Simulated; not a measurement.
# SnS2 (Berndtite-2T): field gradients as cell or settings change, part 3 of 4

More tests of how the quadrupolar parameters of SnS2 (Berndtite-2T) respond to changes of cell, atoms or settings. The cell is an entry of the Crystallography Open Database (COD). Its positions were relaxed in an earlier run. Planned: z stretched by -3 %, ions relaxed; z stretched by -2 %, ions relaxed; z stretched by -1 %, ions relaxed; z stretched by +1 %, ions relaxed.

DFT, PBE, plane-wave PAW, default files, scalar-relativistic, frozen cores.

## 4. Z stretched by -1 %, ions relaxed

input.yaml reads:

```yaml
crystal:
  lattice:
    - [3.605, 0.0, 0.0]
    - [-1.8025, 3.1220215806, 0.0]
    - [0.0, 0.0, 5.4054]
  atoms:
    - { symbol: Sn, position: [0.0, 0.0, 0.0] }
    - { symbol: S, position: [0.6666666667, 0.3333333333, 0.728699389] }
    - { symbol: S, position: [0.3333333333, 0.6666666667, 0.271300611] }
kpoints:
  mp_grid: { grid: [14, 14, 8] }
scf:
  occupations: { method: fermi_dirac, width: 0.02 }
hamiltonian:
  xc: pbe
  pseudopotentials: { kind: paw, frozen_core: stored }
output:
  forces: true
  stress: true
  populations: true
  efg: { quadrupole_moments_barn: { Sn: -0.132, S: -0.0694 } }
  write_density: true
  write_potential: true
  elf: true
  volumetric_format: npy
relax:
  f_tol: 0.02
  max_steps: 60
```

Started as:

```sh
dft run input.yaml --threads 1 --pin off --max-ram 3072MiB --backend cpu --events-out ev --progress --plain --runs-dir out
```

The program printed:

```text
Warning: output.stress: scf.convergence.dr2_threshold = 1e-7 eV (the SCF's general default) is looser than the 3e-10 eV advised for a printed stress (1e-10 eV for each atom of the cell: 3). What an SCF threshold leaves in a stress goes as its square root, and in the free energy as the threshold itself, and one threshold admits the most on a small cell: of the crystals measured, under no hybrid functional and no lock of the moments, on runs that ended without the residual-converged pass, on stresses that held no estimate of that error, the worst erred by over 100 MPa in a component at 1e-7 eV an atom and by under 5 at 1e-10. Every solve of this run answers to scf.convergence.dr2_threshold, and the tensor of one is reported: a single SCF on the reported geometry and on this run's grids (its basis.xc_grid and basis.ecutrho_ratio typed), with scf.convergence.dr2_threshold at 3e-10 eV or tighter, prints it and tightens no other solve. Else set scf.convergence.dr2_threshold to 3e-10 eV or tighter. The threshold is an SCF's pass mark: one that does not reach it within its budget of iterations ends unconverged, or closes short of it on a stop that the run arms, and scf.convergence.dr2_threshold's page says what that costs each kind of run
Warning: RAYON_NUM_THREADS=1 ignored (pool sized by the plan → 1); use --threads N
Sn: output.efg is read without spin–orbit coupling, which moves field gradients at and beside such atoms by some per cent and up to a factor of two; PAW files take it under magnetization.noncollinear and magnetization.spin_orbit
Engine: dft, x86_64-unknown-linux-gnu
Pseudopotentials: kind: paw
Pseudopotential: Sn, paw, valence charge 14, recommended cutoff 420 eV (normal), Sn.paw
Pseudopotential: S, paw, valence charge 6, recommended cutoff 420 eV (normal), S.paw
Functional definition: PBE
  parameter kappa = 0.804
  parameter beta = 0.06672455060314922
  exchange = pbe_x(kappa = kappa, mu = beta*pi^2/3)
  correlation = pbe_c(beta = beta)
Crystal: 3 atoms, lattice volume = 60.837 Å³
Basis set: ecut = 420 eV, 1147 PW (Γ), exchange–correlation on 50×50×80 points (8 copies of the dense FFT grid, shifted against one another)
Bands: 17, of which v1, the nominal top of the filled ones, is band 13 counted from 1 (12 counted from 0)
Symmetry: 12 space group operations
Space group: P-3m1 (ITA 164), of the structure as read, at distance tolerance 3.9e-5 Å
k-points: 168 of 1568
Non-local potential: Sn, projectors of the file, l = 0: 2, l = 1: 2, l = 2: 2, l = 3: 2
Non-local potential: S, projectors of the file, l = 0: 2, l = 1: 2, l = 2: 2
PAW form: soft (Blöchl's): semilocal exchange-correlation on the pseudo side does not see the compensation charge
PAW one-centre angular grid: Sn, 590 points (default); XC on 64 Gauss nodes
PAW one-centre angular grid: S, 110 points (default); XC on 64 Gauss nodes
Initial density: superposition of atomic densities (neutral atoms: chi_scale 0, normalization atom), corrected by the library's trained network
Initial wavefunctions: pseudopotential atomic-orbital guess
Functional: x = pbe(κ = 0.804, μ = 0.2195149727645171), c = pbe(β = 0.06672455060314922)
SCF iter   1: F=—  HF=-7829.206964 eV  |F-HF|=—  |Δ(HF+E_count)|=         —  Δρ=1.29e-3  dr2=7.79e-4  ethr=1.77e-3  ⟨swp⟩=6.4  Hψ=17111  notcnv=0
preconditioner: auto → Resta (q_TF=auto, 2.368 Å⁻¹)  ε∞=3.2  [insulator: Δε(μ)=0.947 eV  Ē_g=16.270 eV  σ=0.020 eV  W_gap=1.00  n_scr=22 (ndim 8)  ℏωp=24.3 eV  f_vac=0.006  D(μ)=0.00/eV (n_scr^D=0)  ε∞_Penn≈3.2]
SCF iter   2: F=—  HF=-7829.206081 eV  |F-HF|=—  |Δ(HF+E_count)|=   8.83e-4  Δρ=7.47e-4  dr2=3.27e-4  ethr=3.00e-6  ⟨swp⟩=2.0  Hψ=6468  notcnv=0
SCF iter   3: F=—  HF=-7829.206192 eV  |F-HF|=—  |Δ(HF+E_count)|=   1.11e-4  Δρ=2.97e-4  dr2=2.88e-5  ethr=1.26e-6  ⟨swp⟩=2.0  Hψ=5052  notcnv=0
SCF iter   4: F=—  HF=-7829.206216 eV  |F-HF|=—  |Δ(HF+E_count)|=   2.36e-5  Δρ=1.48e-4  dr2=8.18e-6  ethr=1.11e-7  ⟨swp⟩=2.7  Hψ=4275  notcnv=0
iter 5 did not close the SCF: its close was put off for the readings that it lacked (scf_convergence_deferred on its scf_iter line)
SCF iter   5: F=-7829.206214 eV  HF=-7829.206214 eV  |F-HF|=2.79e-8  |Δ(HF+E_count)|=   2.11e-6  Δρ=1.67e-5  dr2=1.79e-7  ethr=3.15e-8  ⟨swp⟩=2.0  Hψ=5021  notcnv=0
SCF iter   6: F=-7829.206214 eV  HF=-7829.206214 eV  |F-HF|=1.98e-9  |Δ(HF+E_count)|=   6.10e-8  Δρ=6.69e-6  dr2=2.77e-8  ethr=6.88e-10  ⟨swp⟩=6.9  Hψ=19096  notcnv=0
SCF 1 converged in 6 iterations: F = -7829.206214 eV  dr2 = 2.77e-8
relax step   1: F+E_penalty+E_count = -7829.20621403 eV  Δ(F+E_penalty+E_count) = +0.000e0 eV  max|allowed force component| = 1.450e-1 eV/Å  Δτ_max = 0.0000 Å  (6 SCF iters, dr2 threshold 1.00e-5 eV, accepted)
Initial density: handed on by an earlier stage of this run
Initial wavefunctions: those handed on with the density
iter 1 solved again at ethr=3.48e-6 eV; its pass at ethr=3.10e-3 eV (dr2=9.04e-4 eV) is discarded
SCF iter   1: F=—  HF=-7829.206090 eV  |F-HF|=—  |Δ(HF+E_count)|=         —  Δρ=1.36e-3  dr2=1.03e-3  ethr=3.48e-6  ⟨swp⟩=2.0  Hψ=12268  notcnv=0
preconditioner: auto → Resta (q_TF=auto, 2.368 Å⁻¹)  ε∞=3.2  [insulator: Δε(μ)=0.846 eV  Ē_g=16.208 eV  σ=0.020 eV  W_gap=1.00  n_scr=22 (ndim 8)  ℏωp=24.3 eV  f_vac=0.005  D(μ)=0.00/eV (n_scr^D=0)  ε∞_Penn≈3.2]
SCF iter   2: F=—  HF=-7829.205913 eV  |F-HF|=—  |Δ(HF+E_count)|=   1.77e-4  Δρ=7.15e-4  dr2=2.71e-4  ethr=3.48e-6  ⟨swp⟩=2.0  Hψ=4163  notcnv=0
SCF iter   3: F=—  HF=-7829.205853 eV  |F-HF|=—  |Δ(HF+E_count)|=   6.06e-5  Δρ=1.13e-4  dr2=1.28e-5  ethr=1.04e-6  ⟨swp⟩=2.4  Hψ=3968  notcnv=0
SCF iter   4: F=-7829.205853 eV  HF=-7829.205852 eV  |F-HF|=5.15e-7  |Δ(HF+E_count)|=   5.28e-7  Δρ=4.36e-5  dr2=1.01e-6  ethr=5.05e-9  ⟨swp⟩=8.0  Hψ=20757  notcnv=0
SCF 2 converged in 4 iterations: F = -7829.205853 eV  dr2 = 1.01e-6
relax step   2: F+E_penalty+E_count = -7829.20585265 eV  Δ(F+E_penalty+E_count) = +3.614e-4 eV  max|allowed force component| = 1.583e-1 eV/Å  Δτ_max = 0.0241 Å  (4 SCF iters, dr2 threshold 1.31e-6 eV, rejected (line search))
SCF iter   1: F=—  HF=-7829.207881 eV  |F-HF|=—  |Δ(HF+E_count)|=         —  Δρ=7.20e-4  dr2=2.86e-4  ethr=1.12e-5  ⟨swp⟩=3.2  Hψ=8279  notcnv=0
preconditioner: auto → Resta (q_TF=auto, 2.368 Å⁻¹)  ε∞=3.2  [insulator: Δε(μ)=0.917 eV  Ē_g=16.241 eV  σ=0.020 eV  W_gap=1.00  n_scr=22 (ndim 8)  ℏωp=24.3 eV  f_vac=0.006  D(μ)=0.00/eV (n_scr^D=0)  ε∞_Penn≈3.2]
SCF iter   2: F=—  HF=-7829.207814 eV  |F-HF|=—  |Δ(HF+E_count)|=   6.74e-5  Δρ=3.82e-4  dr2=7.28e-5  ethr=1.10e-6  ⟨swp⟩=1.0  Hψ=4200  notcnv=0
SCF iter   3: F=—  HF=-7829.207863 eV  |F-HF|=—  |Δ(HF+E_count)|=   4.94e-5  Δρ=6.54e-5  dr2=4.44e-6  ethr=2.80e-7  ⟨swp⟩=2.2  Hψ=4086  notcnv=0
SCF iter   4: F=—  HF=-7829.207862 eV  |F-HF|=—  |Δ(HF+E_count)|=   7.45e-7  Δρ=2.44e-5  dr2=2.89e-7  ethr=1.71e-8  ⟨swp⟩=3.0  Hψ=4980  notcnv=0
SCF iter   5: F=-7829.207862 eV  HF=-7829.207862 eV  |F-HF|=8.00e-9  |Δ(HF+E_count)|=   1.36e-7  Δρ=4.70e-6  dr2=1.20e-8  ethr=3.85e-10  ⟨swp⟩=8.4  Hψ=16994  notcnv=0
SCF 3 converged in 5 iterations: F = -7829.207862 eV  dr2 = 1.20e-8
relax step   3: F+E_penalty+E_count = -7829.20786241 eV  Δ(F+E_penalty+E_count) = -1.648e-3 eV  max|allowed force component| = 1.250e-3 eV/Å  Δτ_max = 0.0113 Å  (5 SCF iters, accepted)
NSCF: frozen V_eff on 168 k-points
the band table was solved once a step of the walk had ended and its energy, with any forces and stress, was formed, with the checks that follow a solve (16417 applications of the Hamiltonian). They found nothing against the state; the energy, forces and stress were not computed again (output.eigenvalues in the input reference)
SCF converged after 5 iterations
Free energy (F): -7829.207862 eV
Harris-Foulkes:  -7829.207862 eV  (|F-HF|=8.00e-9)
Internal energy: -7829.207862 eV  (E = F + TS)
E sigma→0 (E₀):  -7829.207862 eV
Fermi energy:    9.047715 eV
--- Per-component energies (eV) ---
  E_band       = -80.624398
  E_kinetic    = 403.516980
  E_local      = -1330.781357  (includes V_loc(G=0)·N_el)
  E_nonlocal   = 27.350139
  E_hartree    = 732.468562
  E_xc         = -576.074524
  E_vxc        = -270.628176  (∫ρ·V_xc dr)
  E_paw        = -5343.345354  (= ΣΔE_a)
  E_vpaw       = -375.020465  (= ΣTr[D̂ρ^β])
  E_aug_tail   = 0.000003  (compensation charges beyond the density's cutoff)
  E_ewald      = -1742.342310
  E_smearing   = -0.000000  (= −TS)
  E_closure    = 0.000000  (closes the sum)
  Σ components = -7829.207862   (vs F -7829.207862, Δ=0.00e0)
--- Forces (eV/Å), atoms counted from 1 ---
  atom   1  Sn     0.00000000     0.00000000     0.00000000
  atom   2  S      0.00000000    -0.00000000    -0.00124996
  atom   3  S      0.00000000     0.00000000     0.00124996
  max |Σ_I F_I| component: 2.17e-19 eV/Å
--- Stress (GPa, compression-positive) ---
        8.157763      -0.000000      -0.000000
       -0.000000       8.157763       0.000000
       -0.000000       0.000000       7.756505
  P = ⅓ Tr σ = 8.0240 GPa (80.240 kbar)
--- PAW observables at the nuclei: V_zz in 10²¹ V/m², potentials from the cell's mean, atoms counted from 1 ---
  atom   1  Sn V_zz =    +1.045866   η = 0.0000   by run symmetry: allowed   C_q = -3.3381 MHz
            electrostatic potential = -8171.482196 V   contact ρ = none
  atom   2  S  V_zz =    -3.438199   η = 0.0000   by run symmetry: allowed   C_q = +5.7696 MHz
            electrostatic potential = -1635.952642 V   contact ρ = none
  atom   3  S  V_zz =    -3.438199   η = 0.0000   by run symmetry: allowed   C_q = +5.7696 MHz
            electrostatic potential = -1635.952642 V   contact ρ = none
--- Band table (eV; the first three rows and the last of 168) ---
  k-point 0: bands = ["-12.8734", "-12.8734", "-12.8244", "-12.7934", "-12.7934", "-6.1085", "-3.6246", "1.8539", "7.4813", "7.4813", "7.5630", "7.5630", "8.5653", "10.1623", "11.7461", "13.7315", "13.7315"]
  k-point 1: bands = ["-12.8734", "-12.8734", "-12.8243", "-12.7934", "-12.7934", "-6.0615", "-3.7479", "2.0710", "7.3952", "7.3952", "7.6679", "7.6679", "8.0746", "10.5284", "11.7809", "13.6344", "13.6344"]
  k-point 2: bands = ["-12.8735", "-12.8735", "-12.8241", "-12.7934", "-12.7934", "-5.9305", "-4.0476", "2.6457", "7.1488", "7.3079", "7.3079", "7.8016", "7.8016", "11.0976", "11.8629", "13.4172", "13.4172"]
  k-point 167: bands = ["-12.9113", "-12.8864", "-12.8038", "-12.7878", "-12.7643", "-3.4171", "-3.3051", "0.9553", "3.4332", "3.6033", "4.2133", "8.0640", "8.0852", "11.4856", "13.2468", "13.3629", "14.9368"]
--- Relaxed structure (3 steps of the walk, 2 accepted, 0 SCFs on fresh bases) ---
  F+E_penalty+E_count = -7829.20786241 eV   max|allowed force component| = 1.250e-3 eV/Å
  atoms:
    - { symbol: Sn, position: [2.1142821607527058e-35, -1.1138210998551113e-35, -3.209241639798733e-19] }
    - { symbol: S, position: [0.6666666666666666, 0.3333333333333333, 0.726608597150788] }
    - { symbol: S, position: [0.3333333333333333, 0.6666666666666666, 0.2733914028492121] }
--- Löwdin populations: 3 sites ---
  site symbol       q [e]
     0     Sn     13.2228
     1      S      6.3123
     2      S      6.3123
  spilling = 0.005868 (of n_electrons = 26.000000)
```

Run time: 67 s. Hardware: 1 thread of Intel Xeon at 2.50GHz (Skylake/Cascade Lake), shared host; peak memory 0.48 GiB.

Step by step:

```
        step  energy change (eV)  largest force component (eV/Å)
           1              0.0000                           0.145
2 (rejected)              0.0004                           0.158
           3             -0.0016                           0.001
```

Atom 3 and its like (S) moved farthest, 0.011 Å; the mean move was 0.008 Å.

The run ends with gap on the mesh 0.91 eV, largest force 0.001 eV/Å, pressure 8.0 GPa.

Beside the values of step 2 (V_zz in 10²¹ V/m²):

```
site  atoms  V_zz, step 2  V_zz, step 4  η, step 2  η, step 4
  Sn      1          1.19          1.05       0.00       0.00
   S   2, 3         -3.60         -3.44       0.00       0.00
```

The sizes of the gradients above 0.15 moved by 12 % at Sn (1.19 to 1.05). With rigid cores the core electrons don't respond to the crystal's field.

(Continued in part 4 of 4.)
